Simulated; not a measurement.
# Relativistic treatment of SrHg

```yaml
crystal:
  lattice:
    - [3.95500, 0.00000, 0.00000]
    - [0.00000, 3.95500, 0.00000]
    - [0.00000, 0.00000, 3.95500]
  atoms:
    - { symbol: Sr, position: [0.50000, 0.50000, 0.50000] }
    - { symbol: Hg, position: [0.00000, 0.00000, 0.00000] }
```

Atom numbers follow the list: Sr1, Hg2.

The cell is COD entry 1523313, as deposited and not checked against the literature; nothing was relaxed.

One fixed cell is solved with PBE by LAPW (all electrons) under different relativistic treatments. Pressure is positive in compression.

Settings: a Γ-centred 8×8×8 k mesh, Fermi–Dirac smearing of 0.08 eV, basis error target 1 meV/atom, no spin polarisation.

| setting | P (GPa) |
| --- | --- |
| scalar-relativistic | 1.31 |
| non-relativistic | ? |
| with spin–orbit coupling | ? |
| scalar-relativistic, point nuclei | 1.31 |

(1) What belongs in the row "with spin–orbit coupling", column "P (GPa)"?

(2) Give the missing entry: row "non-relativistic", column "P (GPa)".

Answers

(1) 0.92.

(2) 5.48.

Cost: 4 timed runs behind this (inputs of 2 atoms) took 7.7 to 88 s of wall time each, on one thread (processor not recorded). Launch command of the longest: `dft run input.yaml --threads 1 --pin off --max-ram 2048MiB --backend cpu --events-out ev --progress --plain --runs-dir out`. The program was a development build.
